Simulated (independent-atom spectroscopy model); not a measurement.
CsSr₂Nb₃O₁₀: microprobe k-ratios

Material: CsSr₂Nb₃O₁₀, density 5.269 g/cm³ (from a cell in the Crystallography Open Database). k-ratios are calculated against notional pure-element standards by Monte Carlo with 8000 tracks; absorption is included, secondary fluorescence is not, and H to Be give no line. Absorption of lines under 1 keV comes from tables that are poor there, so their k-ratios are uncertain by tens of per cent; lines near an edge of the matrix are ill-defined too.

Input settings:

```yaml
task: "epma"
elements: ["Cs", "Sr", "Nb", "O"]
counts: [1, 2, 3, 10]
density: 5.269   # g/cm^3
beam_energy: 20.0   # keV
take_off_angle: 40   # deg
```

Beam 20 keV at normal incidence, take-off angle 40°.

```tsv
line	mass share (%)	k-ratio	k / mass fraction	escaping fraction	mean depth (nm)
Cs Lα	17.8	0.146	0.82	0.83	480
Sr Lα	23.5	0.186	0.79	0.59	540
Nb Lα	37.3	0.273	0.73	0.58	530
O Kα	21.4	0.0380	0.18	0.08	580
```

Run: 1.1 s of CPU time on 1 thread of Intel(R) Xeon(R) Processor @ 2.60GHz (shared host), peak memory 0.87 GiB. The time includes the standards where they had not yet been cached.
